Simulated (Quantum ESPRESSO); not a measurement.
# MnIr under changes of volume

One of the cells (12.885 Å³/atom); the others are scaled copies at fixed shape and fractional positions:

```
Ir Mn
1.0
     1.32460    0.76476    4.23986
    -1.32460    0.76476    4.23986
     0.00000   -1.52951    4.23986
Ir Mn
1 1
Direct
  0.00000 0.00000 0.00000
  0.50000 0.50000 0.50000
```

The cell comes from a database or a generator and needn't be the stable form of this composition.

```yaml
Program: Quantum ESPRESSO 7.5
Functional: PBEsol
Potentials_or_basis: GBRV 1.5 PBEsol
Cutoff: 612 eV
Density_cutoff: 4898 eV
k_mesh: 12 × 12 × 12
Occupations: fermi-dirac, width 0.05 eV
Spin: collinear spin, ferromagnetic start
Starting_moments: "[0.6, 4.0] μB"
```

```csv
volume (Å³/atom),energy over the lowest point (meV/atom),pressure (GPa),moment (μB per cell)
12.112,13.59,10.1,0.58
12.369,1.73,3.9,0.92
12.627,0.00,-2.1,1.10
12.885,7.66,-7.6,1.23
13.143,23.46,-12.3,1.37
13.400,?,?,?
13.658,74.85,-19.4,1.69
```

Problem. What does the run at 13.400 Å³/atom give?

Solution. Energy over the lowest point 46.31 meV/atom; pressure -16.2 GPa; moment 1.52 μB per cell.

Worked out: A Birch-Murnaghan fit of order 3 (a polynomial in V^(-2/3)) to the other rows has its minimum at 12.54 Å³/atom with B0 = V·E''(V) = 290 GPa and B' = 5.5 at fixed shape and positions, which overstates the stiffness. It gives 46.02 meV/atom at 13.400 Å³/atom, against the run's 46.31, and -dE/dV = -16.1 GPa, against -16.2. A parabola through the other rows of the moment, of slope 0.494 μB per Å³/atom there, gives 1.55 μB, against the run's 1.52.

Energies are extrapolated to zero smearing.

Caveats: the moment fell far below its start of 4 μB, so a state of higher moment may lie lower in energy (some runs).

Time and hardware: 7 timed runs behind this (PBEsol single point; inputs of 2 atoms) took 3 to 6.8 min of wall time each (median 4 min), on 2 MPI ranks of Arm Neoverse V2. Launch command: `OMP_NUM_THREADS=1 mpirun -n 2 pw.x -nk 2 -in pw.in > pw.out`. The hosts were shared with other jobs, which can slow a run.
